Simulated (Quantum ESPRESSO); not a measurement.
# Si (Im-3m) in Quantum ESPRESSO: notebook

One crystal, Si, is run at these levels: PBE, rev-vdW-DF2; tasks: phonons.

Program: Quantum ESPRESSO 7.5. These are calculated values, not measurements. Logs are shortened: lines on timing, memory, paths and dates and some standing lists are left out, and cuts for length are marked.

### Step 1. The structure

It takes space group Im-3m (No. 229, cubic). Conventional cell: a = 6.672 Å, b = 6.672 Å, c = 6.672 Å, α = 90.00°, β = 90.00°, γ = 90.00°. Si (site symmetry -4m2) has 4 Si at 2.36 Å as nearest neighbours.

This isn't the form of Si at room conditions, which is diamond.

### Step 2. Phonons, PBE

Input file pw.in:

```
&CONTROL
  calculation = 'scf'
  prefix = 'pwscf'
  outdir = './tmp'
  pseudo_dir = './pseudo'
  tprnfor = .true.
  tstress = .true.
  disk_io = 'low'
/
&SYSTEM
  ibrav = 0
  nat = 6
  ntyp = 1
  ecutwfc = 36
  nbnd = 19
  occupations = 'smearing'
  smearing = 'gaussian'
  degauss = 0.01469973
/
&ELECTRONS
  conv_thr = 1.2d-09
  electron_maxstep = 120
  mixing_beta = 0.5
/
ATOMIC_SPECIES
Si    28.0850 Si.upf
CELL_PARAMETERS angstrom
  -3.3360831900    3.3360831900    3.3360831900
   3.3360831900   -3.3360831900    3.3360831900
   3.3360831900    3.3360831900   -3.3360831900
ATOMIC_POSITIONS crystal
Si     0.5000000000    0.7500000000    0.2500000000
Si     0.2500000000    0.7500000000    0.5000000000
Si     0.2500000000    0.5000000000    0.7500000000
Si     0.5000000000    0.2500000000    0.7500000000
Si     0.7500000000    0.5000000000    0.2500000000
Si     0.7500000000    0.2500000000    0.5000000000
K_POINTS automatic
6 6 6 0 0 0
```

Input file relax.in:

```
&CONTROL
  calculation = 'vc-relax'
  prefix = 'pwscf'
  outdir = './tmp'
  pseudo_dir = './pseudo'
  tprnfor = .true.
  tstress = .true.
  disk_io = 'low'
  nstep = 40
  forc_conv_thr = 0.0001
  etot_conv_thr = 1d-06
/
&SYSTEM
  ibrav = 0
  nat = 6
  ntyp = 1
  ecutwfc = 36
  nbnd = 19
  occupations = 'smearing'
  smearing = 'gaussian'
  degauss = 0.01469973
/
&ELECTRONS
  conv_thr = 1.2d-09
  electron_maxstep = 120
  mixing_beta = 0.5
/
&IONS
  ion_dynamics = 'bfgs'
/
&CELL
  cell_dynamics = 'bfgs'
  press = 0
  press_conv_thr = 0.2
/
ATOMIC_SPECIES
Si    28.0850 Si.upf
CELL_PARAMETERS angstrom
  -3.3360831900    3.3360831900    3.3360831900
   3.3360831900   -3.3360831900    3.3360831900
   3.3360831900    3.3360831900   -3.3360831900
ATOMIC_POSITIONS crystal
Si     0.5000000000    0.7500000000    0.2500000000
Si     0.2500000000    0.7500000000    0.5000000000
Si     0.2500000000    0.5000000000    0.7500000000
Si     0.5000000000    0.2500000000    0.7500000000
Si     0.7500000000    0.5000000000    0.2500000000
Si     0.7500000000    0.2500000000    0.5000000000
K_POINTS automatic
6 6 6 0 0 0
```

Input file scf2.in:

```
&CONTROL
  calculation = 'scf'
  prefix = 'pwscf'
  outdir = './tmp'
  pseudo_dir = './pseudo'
  tprnfor = .true.
  tstress = .true.
  disk_io = 'low'
/
&SYSTEM
  ibrav = 0
  nat = 6
  ntyp = 1
  ecutwfc = 36
  nbnd = 19
  occupations = 'fixed'
/
&ELECTRONS
  conv_thr = 1d-13
  electron_maxstep = 120
  mixing_beta = 0.5
  startingpot = 'file'
  startingwfc = 'file'
/
ATOMIC_SPECIES
Si    28.0850 Si.upf
CELL_PARAMETERS angstrom
  -3.3656013324    3.3656013324    3.3656013324
   3.3656013324   -3.3656013324    3.3656013324
   3.3656013324    3.3656013324   -3.3656013324
ATOMIC_POSITIONS crystal
Si     0.5000000000    0.7500000000    0.2500000000
Si     0.2500000000    0.7500000000    0.5000000000
Si     0.2500000000    0.5000000000    0.7500000000
Si     0.5000000000    0.2500000000    0.7500000000
Si     0.7500000000    0.5000000000    0.2500000000
Si     0.7500000000    0.2500000000    0.5000000000
K_POINTS automatic
6 6 6 0 0 0
```

Input file ph.in:

```
phonons of Si
&INPUTPH
  prefix = 'pwscf'
  outdir = './tmp'
  tr2_ph = 1d-16
  fildyn = 'dyn'
  niter_ph = 60
  alpha_mix(1) = 0.7
  epsil = .true.
/
0.0000000000 0.0000000000 0.0000000000
```

Input file dynmat.in:

```
&INPUT
  fildyn = 'dyn'
  asr = 'crystal'
  lperm = .true.
  filout = 'dynmat.disp'
  fileig = 'dynmat.eig'
/
```

Input file dynmat_lo.in:

```
&INPUT
  fildyn = 'dyn'
  asr = 'crystal'
  filout = 'dynmat_lo.disp'
  fileig = 'dynmat_lo.eig'
  q(1) = 1
  q(2) = 0
  q(3) = 0
/
```

Potentials or basis: PseudoDojo 0.4.1 SR PBE standard.

The run is started by

```sh
OMP_NUM_THREADS=1 pw.x -in pw.in > pw.out
OMP_NUM_THREADS=1 pw.x -in relax.in > relax.out
OMP_NUM_THREADS=1 pw.x -in scf2.in > scf2.out
OMP_NUM_THREADS=1 ph.x -in ph.in > ph.out
OMP_NUM_THREADS=1 dynmat.x -in dynmat.in > dynmat.out
OMP_NUM_THREADS=1 dynmat.x -in dynmat_lo.in > dynmat_lo.out
```

pw.out:

```text
This program is part of the open-source Quantum ESPRESSO suite
     for quantum simulation of materials; please cite
         "P. Giannozzi et al., J. Phys.:Condens. Matter 21 395502 (2009);
         "P. Giannozzi et al., J. Phys.:Condens. Matter 29 465901 (2017);
         "P. Giannozzi et al., J. Chem. Phys. 152 154105 (2020);
     in publications or presentations arising from this work. More details at

     Message from routine setup:
     using ibrav=0 with symmetry is DISCOURAGED, use correct ibrav instead

     G-vector sticks info
     --------------------
     sticks:   dense  smooth     PW     G-vecs:    dense   smooth      PW
     Sum        1279    1279    411                29101    29101    5425

     Using Slab Decomposition

     bravais-lattice index     =            0
     lattice parameter (alat)  =      10.9193  a.u.
     unit-cell volume          =    1002.2296 (a.u.)^3
     number of atoms/cell      =            6
     number of atomic types    =            1
     number of electrons       =        24.00
     number of Kohn-Sham states=           19
     kinetic-energy cutoff     =      36.0000  Ry
     charge density cutoff     =     144.0000  Ry
     scf convergence threshold =      1.2E-09
     mixing beta               =       0.5000
     number of iterations used =            8  plain     mixing
     Exchange-correlation= PBE
                           (   1   4   3   4   0   0   0)

     celldm(1)=  10.919339  celldm(2)=   0.000000  celldm(3)=   0.000000
     celldm(4)=   0.000000  celldm(5)=   0.000000  celldm(6)=   0.000000

     crystal axes: (cart. coord. in units of alat)
               a(1) = (  -0.577350   0.577350   0.577350 )
               a(2) = (   0.577350  -0.577350   0.577350 )
               a(3) = (   0.577350   0.577350  -0.577350 )

     reciprocal axes: (cart. coord. in units 2 pi/alat)
               b(1) = ( -0.000000  0.866025  0.866025 )
               b(2) = (  0.866025 -0.000000  0.866025 )
               b(3) = (  0.866025  0.866025  0.000000 )

     PseudoPot. # 1 for Si read from file:
     Si.upf
     Pseudo is Norm-conserving + core correction, Zval =  4.0
     Generated using ONCVPSP code by D. R. Hamann
     Using radial grid of 1510 points,  6 beta functions with:
                l(1) =   0
                l(2) =   0
                l(3) =   1
                l(4) =   1
                l(5) =   2
                l(6) =   2

     atomic species   valence    mass     pseudopotential
     Si                4.00    28.08500     Si( 1.00)

     48 Sym. Ops., with inversion, found

   Cartesian axes

     site n.     atom                  positions (alat units)
         1        Si     tau(   1) = (   0.2886751   0.0000000   0.5773503  )
         2        Si     tau(   2) = (   0.5773503   0.0000000   0.2886751  )
         3        Si     tau(   3) = (   0.5773503   0.2886751   0.0000000  )
         4        Si     tau(   4) = (   0.2886751   0.5773503   0.0000000  )
         5        Si     tau(   5) = (   0.0000000   0.2886751   0.5773503  )
         6        Si     tau(   6) = (   0.0000000   0.5773503   0.2886751  )

     number of k points=    16  Gaussian smearing, width (Ry)=  0.0147
                       cart. coord. in units 2pi/alat
        k(    1) = (   0.0000000   0.0000000   0.0000000), wk =   0.0092593
        k(    2) = (   0.1443376   0.1443376   0.0000000), wk =   0.1111111
        k(    3) = (   0.2886751   0.2886751   0.0000000), wk =   0.1111111
        k(    4) = (  -0.4330127  -0.4330127   0.0000000), wk =   0.0555556
        k(    5) = (   0.2886751   0.1443376   0.1443376), wk =   0.2222222
        k(    6) = (   0.4330127   0.2886751   0.1443376), wk =   0.4444444
        k(    7) = (   0.5773503   0.2886751   0.2886751), wk =   0.0740741
        k(    8) = (   0.2886751   0.2886751   0.2886751), wk =   0.0740741
        k(    9) = (   0.4330127   0.4330127   0.2886751), wk =   0.1111111
        k(   10) = (   0.0000000   0.0000000   0.2886751), wk =   0.0555556
        k(   11) = (  -0.0000000  -0.1443376   0.4330127), wk =   0.2222222
        k(   12) = (  -0.8660254  -0.2886751  -0.2886751), wk =   0.1111111
        k(   13) = (  -0.7216878  -0.1443376  -0.2886751), wk =   0.2222222
        k(   14) = (  -0.0000000  -0.0000000   0.5773503), wk =   0.0555556
        k(   15) = (  -0.8660254  -0.1443376  -0.1443376), wk =   0.1111111
        k(   16) = (  -0.8660254  -0.8660254  -0.8660254), wk =   0.0092593

     Dense  grid:    29101 G-vectors     FFT dimensions: (  45,  45,  45)

     Initial potential from superposition of free atoms

     starting charge      23.9963, renormalised to      24.0000
     Starting wfcs are   24 randomized atomic wfcs

     Self-consistent Calculation

     iteration #  1     ecut=    36.00 Ry     beta= 0.50
     Davidson diagonalization with overlap
     ethr =  1.00E-02,  avg # of iterations =  3.8

     Threshold (ethr) on eigenvalues was too large:
     Diagonalizing with lowered threshold

     Davidson diagonalization with overlap
     ethr =  8.45E-04,  avg # of iterations =  1.9

     total energy              =     -50.67070777 Ry
     estimated scf accuracy    <       0.22130838 Ry

     iteration #  2     ecut=    36.00 Ry     beta= 0.50
     Davidson diagonalization with overlap
     ethr =  9.22E-04,  avg # of iterations =  1.1

     total energy              =     -50.67330897 Ry
     estimated scf accuracy    <       0.03112714 Ry

     iteration #  3     ecut=    36.00 Ry     beta= 0.50
     Davidson diagonalization with overlap
     c_bands:  1 eigenvalues not converged
     ethr =  1.30E-04,  avg # of iterations =  7.8

     total energy              =     -50.67591863 Ry
     estimated scf accuracy    <       0.00108482 Ry

     iteration #  4     ecut=    36.00 Ry     beta= 0.50
     Davidson diagonalization with overlap
     c_bands:  1 eigenvalues not converged
     ethr =  4.52E-06,  avg # of iterations =  8.3

     total energy              =     -50.67614154 Ry
     estimated scf accuracy    <       0.00005655 Ry

     iteration #  5     ecut=    36.00 Ry     beta= 0.50
     Davidson diagonalization with overlap
     c_bands:  1 eigenvalues not converged
     ethr =  2.36E-07,  avg # of iterations =  4.1

     total energy              =     -50.67615590 Ry
     estimated scf accuracy    <       0.00001148 Ry

     iteration #  6     ecut=    36.00 Ry     beta= 0.50
     Davidson diagonalization with overlap
     ethr =  4.78E-08,  avg # of iterations =  2.1

     total energy              =     -50.67615640 Ry
     estimated scf accuracy    <       0.00000088 Ry

     iteration #  7     ecut=    36.00 Ry     beta= 0.50
     Davidson diagonalization with overlap
     ethr =  3.66E-09,  avg # of iterations =  2.8

     total energy              =     -50.67615669 Ry
     estimated scf accuracy    <       0.00000007 Ry

     iteration #  8     ecut=    36.00 Ry     beta= 0.50
     Davidson diagonalization with overlap
     ethr =  2.86E-10,  avg # of iterations =  2.6

     End of self-consistent calculation

          k = 0.0000 0.0000 0.0000 (  3589 PWs)   bands (ev):

    -7.4538  -2.9152  -2.9152  -2.7844  -2.7844  -2.7844   1.4654   1.4654
     1.4654   2.2465   2.2465   2.2465   6.3767   6.3767   6.3767   6.8782
     7.2053   7.2053  11.1068

          k = 0.1443 0.1443 0.0000 (  3653 PWs)   bands (ev):

    -7.3158  -4.0587  -3.4700  -2.8670  -2.0438  -1.6362   1.1394   1.2235
     1.7838   2.1203   2.4106   2.7043   5.5299   5.8485   6.5197   7.2406
     7.8972   8.4576   9.8176

          k = 0.2887 0.2887 0.0000 (  3671 PWs)   bands (ev):

    -6.9209  -5.1356  -3.8543  -3.0148  -1.1584  -0.5560   0.7903   0.8315
     1.5949   2.4160   2.5296   3.3467   5.2688   5.8154   6.9194   7.7472
     7.9831   8.2032   8.4786

          k =-0.4330-0.4330 0.0000 (  3658 PWs)   bands (ev):

    -6.5112  -5.7796  -3.9851  -3.0817  -0.6142   0.1057   0.4878   0.6648
     1.1117   2.2605   3.0155   3.6381   5.4998   6.6404   6.9979   7.1328
     7.2865   7.4213   7.9930

          k = 0.2887 0.1443 0.1443 (  3675 PWs)   bands (ev):

    -7.0469  -4.7776  -4.0744  -2.5356  -1.8042  -0.6280   0.6050   1.4643
     1.4962   2.2354   2.8089   2.8686   5.1751   6.0553   6.3421   7.9917
     8.2915   8.3687   8.8434

          k = 0.4330 0.2887 0.1443 (  3657 PWs)   bands (ev):

    -6.5636  -5.5927  -4.4212  -2.4717  -1.2472   0.2037   0.4150   0.8678
     1.4998   2.5399   2.6609   3.1859   5.5740   6.3165   6.7682   7.1890
     7.5533   7.9039   8.5518

          k = 0.5774 0.2887 0.2887 (  3652 PWs)   bands (ev):

    -6.0639  -6.0639  -4.7653  -1.7243  -1.7243  -0.0522   0.6282   1.1156
     2.0876   2.0876   2.7667   2.7667   5.9331   6.4211   6.4211   7.3131
     7.3131   8.2984   9.0496

          k = 0.2887 0.2887 0.2887 (  3646 PWs)   bands (ev):

    -6.6536  -5.0834  -5.0834  -1.7777  -0.7050  -0.7050   0.0596   1.5699
     1.5699   2.2632   2.4891   2.4891   6.2389   6.2389   6.3142   7.2189
     7.2189   9.1737   9.3340

          k = 0.4330 0.4330 0.2887 (  3670 PWs)   bands (ev):

    -6.1779  -5.7694  -5.2012  -1.4432  -0.5631  -0.1345  -0.0597   1.1792
     1.3394   2.1730   2.4034   2.5811   6.5660   6.5751   6.7455   6.8106
     7.4998   8.1339   8.4451

          k = 0.0000 0.0000 0.2887 (  3640 PWs)   bands (ev):

    -7.1820  -4.5507  -2.9609  -2.9556  -2.9556  -0.5352   1.2916   1.3155
     1.3155   1.6747   3.0743   3.0743   4.8217   6.6431   6.6431   7.3919
     7.4869   9.0604   9.0604

          k =-0.0000-0.1443 0.4330 (  3662 PWs)   bands (ev):

    -6.8009  -5.2802  -3.6502  -3.1124  -2.2407   0.3858   0.7176   1.1260
     1.4470   2.3209   3.2346   3.6247   4.7197   6.4019   6.7291   7.5637
     7.9034   7.9521   8.6467

          k =-0.8660-0.2887-0.2887 (  3660 PWs)   bands (ev):

    -6.3983  -5.8205  -3.8730  -3.1829  -1.8212  -0.0981   1.0183   1.3992
     1.5356   2.8224   2.8860   3.8729   5.2016   5.9013   6.3074   7.4859
     8.0863   8.0978   8.6382

          k =-0.7217-0.1443-0.2887 (  3645 PWs)   bands (ev):

    -6.3637  -5.7789  -4.0390  -2.8133  -2.3982  -0.3218   1.0779   1.8478
     2.0663   2.4666   3.4712   3.5848   5.0515   5.7863   6.0807   7.8420
     7.9015   8.3316   8.7620

          k =-0.0000-0.0000 0.5774 (  3644 PWs)   bands (ev):

    -6.4710  -5.5854  -3.2826  -3.2826  -3.1618  -0.4754   1.8140   1.8140
     2.1784   2.2451   4.0253   4.0253   4.4523   5.9612   5.9612   7.7974
     8.2680   8.3030   8.3030

          k =-0.8660-0.1443-0.1443 (  3636 PWs)   bands (ev):

    -6.1189  -5.8969  -3.6066  -3.3582  -2.9577  -0.9019   1.8697   2.0439
     2.5870   3.2987   3.8585   4.1991   4.8271   5.1064   5.3403   7.9479
     8.0169   8.3996   8.5153

          k =-0.8660-0.8660-0.8660 (  3564 PWs)   bands (ev):

    -5.9328  -5.9328  -3.4358  -3.4358  -3.4358  -1.2694   2.4981   2.4981
     2.4981   4.3380   4.3380   4.3380   4.6868   4.6868   4.6868   7.2980
     7.5454   7.9646   8.5914

     the Fermi energy is     4.3879 ev

!    total energy              =     -50.67615671 Ry
     estimated scf accuracy    <          2.0E-10 Ry
     smearing contrib. (-TS)   =      -0.00060016 Ry
     internal energy E=F+TS    =     -50.67555656 Ry

     The total energy is F=E-TS. E is the sum of the following terms:
     one-electron contribution =       1.04147764 Ry
     hartree contribution      =       8.50688010 Ry
     xc contribution           =     -18.47911421 Ry
     ewald contribution        =     -41.74480009 Ry

     convergence has been achieved in   8 iterations

     Forces acting on atoms (cartesian axes, Ry/au):

     atom    1 type  1   force =    -0.00000000    0.00000000    0.00000000
     atom    2 type  1   force =    -0.00000000   -0.00000000   -0.00000000
     atom    3 type  1   force =     0.00000000   -0.00000000    0.00000000
     atom    4 type  1   force =     0.00000000   -0.00000000   -0.00000000
     atom    5 type  1   force =    -0.00000000    0.00000000   -0.00000000
     atom    6 type  1   force =     0.00000000    0.00000000    0.00000000

     Total force =     0.000000     Total SCF correction =     0.000000

     Computing stress (Cartesian axis) and pressure

          total   stress  (Ry/bohr**3)                   (kbar)     P=       18.72
   0.00012726   0.00000000  -0.00000000           18.72        0.00       -0.00
   0.00000000   0.00012726  -0.00000000            0.00       18.72       -0.00
  -0.00000000  -0.00000000   0.00012726           -0.00       -0.00       18.72

=------------------------------------------------------------------------------=
   JOB DONE.
=------------------------------------------------------------------------------=
```

Run time: 14 min. Hardware: 1 thread of Arm Neoverse V2, shared host; peak memory 0.1 GiB.

What came out:

```yaml
Free_energy: -689.5046 eV
Relaxed_volume: 25.42 Å³/atom
Relaxed_cell: a = 5.829 Å, b = 5.829 Å, c = 5.829 Å, α = 109.47°, β = 109.47°, γ = 109.47°
Space_group_after_relaxing_to_0.05_Å: Im-3m (No. 229)
Pressure_after_relaxing: 0.0 GPa
Band_gap_on_the_k_mesh: 0.16 eV, indirect (least direct gap 0.37 eV)
Electronic_dielectric_tensor_diagonal: 10.09
Born_charges_mean_of_the_diagonal: Si -0.00 e
Highest_phonon_frequency_at_Γ: 480 cm⁻¹
Static_dielectric_tensor_diagonal: 10.11
```

The path:
| step | energy change (eV) | largest force (eV/Å) | pressure (GPa) | volume (Å³) |
| --- | --- | --- | --- | --- |
| 1 | 0.0000 | 0.0000 | 1.87 | 148.52 |
| 2 | -0.0135 | 0.0000 | 1.17 | 149.94 |
| 3 | -0.0214 | 0.0000 | 0.44 | 151.51 |
| 4 | -0.0227 | 0.0000 | 0.01 | 152.47 |
| 5 | -0.0227 | 0.0000 | 0.00 | 152.49 |

Final structure:
```yaml
crystal:
  lattice:
    - [-3.36560, 3.36560, 3.36560]
    - [3.36560, -3.36560, 3.36560]
    - [3.36560, 3.36560, -3.36560]
  atoms:
    - { symbol: Si, position: [0.50000, 0.75000, 0.25000] }
    - { symbol: Si, position: [0.25000, 0.75000, 0.50000] }
    - { symbol: Si, position: [0.25000, 0.50000, 0.75000] }
    - { symbol: Si, position: [0.50000, 0.25000, 0.75000] }
    - { symbol: Si, position: [0.75000, 0.50000, 0.25000] }
    - { symbol: Si, position: [0.75000, 0.25000, 0.50000] }
```

Levels at points of the mesh, in eV from the valence-band top:
| k point | band 8 | band 9 | band 10 | band 11 | band 12 | band 13 | band 14 | band 15 | band 16 | band 17 |
| --- | --- | --- | --- | --- | --- | --- | --- | --- | --- | --- |
| (0.00, 0.00, 0.00) | -2.78 | -2.78 | -2.02 | -2.02 | -2.02 | 2.06 | 2.06 | 2.06 | 2.63 | 2.77 |
| (0.00, 0.00, -0.50) | -3.56 | -3.15 | -2.02 | -1.28 | -0.68 | 1.18 | 2.32 | 2.61 | 2.79 | 2.96 |
| (-0.50, -0.50, -0.50) | -1.78 | -1.78 | 0.00 | 0.00 | 0.00 | 0.37 | 0.37 | 0.37 | 2.90 | 3.04 |

Phonon frequencies in cm⁻¹ (negative: imaginary):
```tsv
q point	frequencies
(0.000, 0.000, 0.000)	-1 -1 -1 69 69 69 195 367 367 367 421 421 421 453 453 453 480 480
```

Electronic dielectric tensor:
```
10.09  0.00  0.00
 0.00 10.09  0.00
 0.00  0.00 10.09
```

Born effective charge tensors (e):
atom 1, Si
```
 0.38  0.00  0.00
 0.00 -0.20  0.00
 0.00  0.00 -0.20
```
atom 2, Si
```
-0.20  0.00  0.00
 0.00 -0.20  0.00
 0.00  0.00  0.38
```
atom 3, Si
```
-0.20  0.00  0.00
 0.00  0.38  0.00
 0.00  0.00 -0.20
```
atom 4, Si
```
 0.38  0.00  0.00
 0.00 -0.20  0.00
 0.00  0.00 -0.20
```
atom 5, Si
```
-0.20  0.00  0.00
 0.00  0.38  0.00
 0.00  0.00 -0.20
```
atom 6, Si
```
-0.20  0.00  0.00
 0.00 -0.20  0.00
 0.00  0.00  0.38
```

Optical modes at Γ, degenerate ones joined, polar ones without the macroscopic field:
```csv
cm⁻¹,components,symmetry,active in,"IR intensity, summed ((D/Å)²/amu)"
69,3,T1g,silent,0.00
195,1,A2g,silent,0.00
367,3,T2u,silent,0.00
421,3,T2g,Raman,0.00
453,3,T1u,IR,1.09
480,2,Eg,Raman,0.00
```

Static dielectric tensor, electrons and zone-centre modes:
```
10.11  0.00  0.00
 0.00 10.11  0.00
 0.00  0.00 10.11
```

Caveat: the mesh is thin for the dielectric tensor, Born charges and intensities, which usually come out too large; the gap is small at this level, which inflates the dielectric constant; the gap on the mesh is small and may close between mesh points, in which case fixed occupations spoil the response; on a mesh that holds Γ this program's dielectric tensor can be off by some percent beyond the error of the mesh.

[end of part 1 of 3]
